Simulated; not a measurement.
A run of the program:

File input.yaml:

```yaml
crystal:
  lattice:
    - [2.8214747274, 0.0, 0.0]
    - [-1.4107373637, 2.44346879, 0.0]
    - [0.0, 0.0, 4.527088]
  atoms:
    - { symbol: Pt, position: [0.3333333333, 0.6666666667, 0.5] }
    - { symbol: Mo, position: [0.6666666667, 0.3333333333, 0.0] }
hamiltonian:
  xc: lda
  pseudopotentials: { kind: paw }
kpoints:
  mp_grid: { grid: [8, 8, 5] }
scf:
  occupations: { method: fermi_dirac, width: 0.05 }
phonons:
  method: dfpt
```

Potentials or basis: built-in PAW.

Command:

```sh
$ dft run input.yaml --threads 2 --pin off --max-ram 5632MiB --backend cpu --events-out ev --progress --plain --runs-dir out
```

Hardware: 2 threads of Intel(R) Xeon(R) Processor @ 2.50GHz (Skylake/Cascade Lake), on a shared host.

Task: How long does it take, and how much memory?

Result: It took 18 s on 2 threads of Intel(R) Xeon(R) Processor @ 2.50GHz (Skylake/Cascade Lake), on a shared host, peak memory 0.46 GiB. Counts: scf iterations 9, plane waves 615, k points 63, bands 20.
